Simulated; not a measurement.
# TlBiTe2 under changes of volume

One of the cells (34.186 Å³/atom); the others are scaled copies at fixed shape and fractional positions:

```
CELL_PARAMETERS angstrom
2.26333 1.30673 7.70588
-2.26333 1.30673 7.70588
0.00000 -2.61347 7.70588
ATOMIC_POSITIONS crystal
Bi 0.50000 0.50000 0.50000
Tl 0.00000 0.00000 0.00000
Te 0.25000 0.25000 0.25000
Te 0.75000 0.75000 0.75000
```

| Property | Result |
| --- | --- |
| Program | unnamed code |
| Functional | PBEsol |
| Potentials or basis | built-in PAW |
| Cutoff | 420 eV (not typed: the program's choice for these potentials) |
| k mesh | 7 × 7 × 7 |
| Occupations | fermi-dirac, width 0.05 eV |
| Spin | no spin polarisation |

```tsv
volume (Å³/atom)	energy over the lowest point (meV/atom)	pressure (GPa)	gap on the mesh (eV)	largest force (eV/Å)
32.135	1.77	0.9	0.11	0.661
32.819	0.00	-0.1	0.17	0.711
33.502	?	?	?	?
34.186	8.05	-1.8	0.27	0.799
34.870	17.02	-2.4	0.32	0.837
35.553	28.79	-3.1	0.36	0.873
36.237	43.06	-3.6	0.39	0.905
```

**Question.** What does the run at 33.502 Å³/atom give?

**Answer.** Energy over the lowest point 2.24 meV/atom; pressure -1.0 GPa; gap on the mesh 0.22 eV; largest force 0.757 eV/Å.

Worked out: A Birch-Murnaghan fit of order 3 (a polynomial in V^(-2/3)) to the other rows has its minimum at 32.76 Å³/atom with B0 = V·E''(V) = 45 GPa and B' = 4.7 at fixed shape and positions, which overstates the stiffness. It gives 2.24 meV/atom at 33.502 Å³/atom, against the run's 2.24, and -dE/dV = -1.0 GPa, against -1.0. A parabola through the other rows of the gap, of slope 2.54 eV per unit of ln V there, gives 0.22 eV, against the run's 0.22.

Energies are extrapolated to zero smearing.

Caveats: odd divisions of the mesh miss points on the zone boundary, where band edges often lie, so the gap on the mesh can be too wide; spin-orbit coupling is left out, which as a rule narrows the gap of such compounds by several tenths of an eV; the cell's inner coordinates are idealised or old, which leaves forces on the atoms; the PAW data sets come from PBE, with cores solved anew for the run's functional, which leaves a small shift of forces and pressure.

A mesh can miss the band edges.

Timing: 7 timed runs behind this (PBEsol single point; inputs of 4 atoms) needed 6.5 to 8.9 s of wall time each (median 6.9 s), on 2 threads of Arm Neoverse V1. Launch command: `dft run input.yaml --threads 2 --pin off --max-ram 5632MiB --backend cpu --events-out ev --progress --plain --runs-dir out`. The hosts were shared, and the program was a development build.
